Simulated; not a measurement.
Runs of the program on MgTe. Symmetry: P6_3mc, No. 186, hexagonal system. The conventional cell has a = 4.520 Å, b = 4.520 Å, c = 7.330 Å, α = 90.00°, β = 90.00°, γ = 120.00°. Te (site symmetry 3m) is surrounded by 4 Mg at 2.74 to 2.82 Å. Mg (site symmetry 3m) is surrounded by 4 Te at 2.74 to 2.82 Å.

```tsv
level	gap on the mesh (eV)	pressure (GPa)	largest force (eV/Å)
B3LYP	(b)	2.8	0.24
HF	9.16	4.2	0.26
PBEsol0	3.98	0.8	0.23
HSEsol	(a)	0.9	0.23
```

Alike in all rows: task band structure; potentials or basis built-in PAW; no spin polarisation; cell as given; k mesh 4 × 4 × 2; cutoff (eV) 420; smearing fermi-dirac 0.05 eV; the mesh is coarse, so values aren't converged.

Question: Fill in the values left out.

Answer: (a) 3.31; (b) 3.87.

Caveats: all runs use coarse meshes; spin-orbit coupling is left out, which moves the levels of the heavy elements; the PAW data sets come from PBE, with cores solved anew for the run's functional, which leaves a small shift of forces and pressure; the thresholds are loose for stress.

A k mesh can miss the band edges, and the runs leave out spin-orbit coupling on Te.

Timing: 4 timed runs behind this (inputs of 4 atoms) needed 25 to 47 s of wall time each, on one NVIDIA H100 GPU, with 2 threads of AMD EPYC 7R13 (Zen 3). Of these: PBEsol0 band structure, 25 s; HF band structure, 47 s. The times give a sense of scale, and aren't a controlled comparison. The hosts were shared, so the times are rough. The program was a development build.
